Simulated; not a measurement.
Relaxing PbAu2

Theory: DFT PBEsol, scalar-relativistic, plane waves, PAW. (420 eV cutoff, 8×8×8 k-mesh, Gaussian smearing of 0.10 eV, no spin polarisation)

What was changed: relaxed at 30 GPa.

Spin–orbit coupling is left out, which can shift energies with elements as heavy as these.

Other phases may be more stable at this pressure.

Command:

```bash
dft run input.yaml --threads 1 --pin off --max-ram 2560MiB --backend cpu --events-out ev --progress --plain --runs-dir out
```

Input:

```yaml
crystal:
  lattice:
    - [0.0, 3.7421380872, 3.7421380872]
    - [3.7421380872, 0.0, 3.7421380872]
    - [3.7421380872, 3.7421380872, 0.0]
  atoms:
    - { symbol: Pb, position: [0.5, 0.5, 0.5] }
    - { symbol: Pb, position: [0.75, 0.75, 0.75] }
    - { symbol: Au, position: [0.125, 0.125, 0.125] }
    - { symbol: Au, position: [0.625, 0.125, 0.125] }
    - { symbol: Au, position: [0.125, 0.125, 0.625] }
    - { symbol: Au, position: [0.125, 0.625, 0.125] }
basis:
  ecutwfc: 420
kpoints:
  mp_grid: { grid: [8, 8, 8] }
hamiltonian:
  xc: pbesol
scf:
  occupations: { method: gaussian, width: 0.1 }
output:
  forces: true
  stress: true
  eigenvalues: true
relax:
  adjacent_minimum: "off"
  f_tol: 0.008
  max_steps: 50
  cell: { stress_tol: 0.08, p_target: 30.0 }
```

F is the free energy. Steps run on the plane waves of an earlier cell, but the last one, and at times one on the way, on a freshly chosen basis, so a repeated geometry can differ a little in energy. The relaxation lowers the enthalpy F + PV at the target pressure, so F itself can rise.

At step 2 F + PV rises: a step can overshoot before the optimiser corrects it.

Steps:

| step | F − F(1) (eV) | largest force component (eV/Å) | V (Å³/atom) | P (GPa) |
| --- | --- | --- | --- | --- |
| 1 | 0.0000 | 0.000 | 17.468 | 31.98 |
| 2 | -0.4978 | 0.000 | 17.932 | 25.51 |
| 3 | -0.1614 | 0.000 | 17.607 | 29.94 |
| 4 | -0.1617 | 0.000 | 17.607 | 29.93 |

Relaxed structure:

```cif
data_structure
_symmetry_space_group_name_H-M 'P 1'
_symmetry_Int_Tables_number 1
_cell_length_a 5.3062
_cell_length_b 5.3062
_cell_length_c 5.3062
_cell_angle_alpha 60.000
_cell_angle_beta 60.000
_cell_angle_gamma 60.000
_cell_volume 105.64
loop_
_atom_site_label
_atom_site_type_symbol
_atom_site_fract_x
_atom_site_fract_y
_atom_site_fract_z
_atom_site_occupancy
Pb1 Pb 0.50000 0.50000 0.50000 1
Pb2 Pb 0.75000 0.75000 0.75000 1
Au1 Au 0.12500 0.12500 0.12500 1
Au2 Au 0.62500 0.12500 0.12500 1
Au3 Au 0.12500 0.12500 0.62500 1
Au4 Au 0.12500 0.62500 0.12500 1
```

The structure is cubic, space group Fd-3m (No. 227). The conventional cell has a = 7.504 Å, b = 7.504 Å, c = 7.504 Å, α = 90.00°, β = 90.00°, γ = 90.00°. Pb (site symmetry -43m) has 12 Au at 3.11 Å and 4 Pb at 3.25 Å as nearest neighbours. Around Au (site symmetry -3m) lie 6 Au at 2.65 Å.

The run converged. The run took 48 s on 1 thread of Arm Neoverse V1, on a shared host, peak memory 0.46 GiB.